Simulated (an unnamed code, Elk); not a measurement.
# Density of states of CdS

```yaml
crystal:
  lattice:
    - [4.13480, 0.00000, 0.00000]
    - [-2.06740, 3.58084, 0.00000]
    - [0.00000, 0.00000, 6.74900]
  atoms:
    - { symbol: Cd, position: [0.33333, 0.66667, 0.00000] }
    - { symbol: Cd, position: [0.66667, 0.33333, 0.50000] }
    - { symbol: S, position: [0.33333, 0.66667, 0.38500] }
    - { symbol: S, position: [0.66667, 0.33333, 0.88500] }
```

The cell is COD entry 9008862, as deposited and not checked against the literature; nothing was relaxed. It differs from other determinations.

The calculation used Elk 11.2.3 with local patches, DFT, TB-mBJ exchange potential with LDA correlation, all-electron APW+lo, Dirac cores, scalar-relativistic bands.

Sampling and basis: a Γ-centred 7×7×4 k mesh, Fermi–Dirac smearing of 0.0272 eV, R·Kmax = 8 on the mean sphere radius, lmax = 10, no spin polarisation; local orbitals for empty d or f shells were added to the species files; the unnamed code's LAPW agrees with Elk's plain run of this crystal within 0.15 eV in the gap (where the two part, Elk's levels and gaps are left out).

Which of the resolved shells contributes most in the top eV of the valence band?

S p, with 48 % of all states there; Cd d follows with 8 %.

Where is the centre of the filled Cd d states between -14 eV and the top of the filled states?

-7.02 eV from the valence-band top.

Tabulate the density of states.

States per eV and cell, averaged over 0.4 eV, from -7.9 to 5.8 eV, with energies (bin centres) from the valence-band top; empty bins are left out. The partial columns, the largest 3 alone, are parts inside the muffin-tin spheres by angular momentum, or the part between the spheres (interstitial), summed over atoms of an element.
| E (eV) | total | Cd d | interstitial | S p |
| --- | --- | --- | --- | --- |
| -7.8 | 4.08 | 3.59 | 0.34 | 0.13 |
| -7.4 | 22.01 | 19.85 | 1.61 | 0.47 |
| -7.0 | 20.09 | 18.47 | 1.25 | 0.16 |
| -6.6 | 5.03 | 4.42 | 0.31 | 0.03 |
| -6.2 | 0.68 | 0.59 | 0.04 | 0.00 |
| -3.9 | 0.05 | 0.00 | 0.03 | 0.02 |
| -3.6 | 2.52 | 0.08 | 1.20 | 0.83 |
| -3.2 | 3.76 | 0.16 | 1.76 | 1.24 |
| -2.8 | 1.83 | 0.12 | 0.83 | 0.61 |
| -2.4 | 1.63 | 0.10 | 0.75 | 0.59 |
| -2.0 | 2.77 | 0.16 | 1.28 | 1.09 |
| -1.6 | 4.10 | 0.25 | 1.83 | 1.73 |
| -1.2 | 5.10 | 0.35 | 2.14 | 2.30 |
| -0.9 | 5.87 | 0.45 | 2.36 | 2.78 |
| -0.5 | 2.82 | 0.25 | 1.07 | 1.39 |
| -0.1 | 0.68 | 0.07 | 0.24 | 0.35 |
| 0.3 | 0.01 | 0.00 | 0.00 | 0.00 |
| 3.0 | 0.01 | 0.00 | 0.01 | 0.00 |
| 3.4 | 0.08 | 0.00 | 0.04 | 0.01 |
| 3.8 | 0.21 | 0.00 | 0.11 | 0.02 |
| 4.2 | 0.45 | 0.00 | 0.23 | 0.05 |
| 4.5 | 1.32 | 0.01 | 0.69 | 0.14 |
| 4.9 | 2.87 | 0.03 | 1.55 | 0.28 |
| 5.3 | 3.37 | 0.05 | 1.81 | 0.35 |
| 5.7 | 1.83 | 0.03 | 0.98 | 0.21 |

Wall time of the runs with 4 atoms in the input: unnamed code, 99 s on one thread (processor not recorded). Some hosts were shared with other jobs. The unnamed code was a development build.
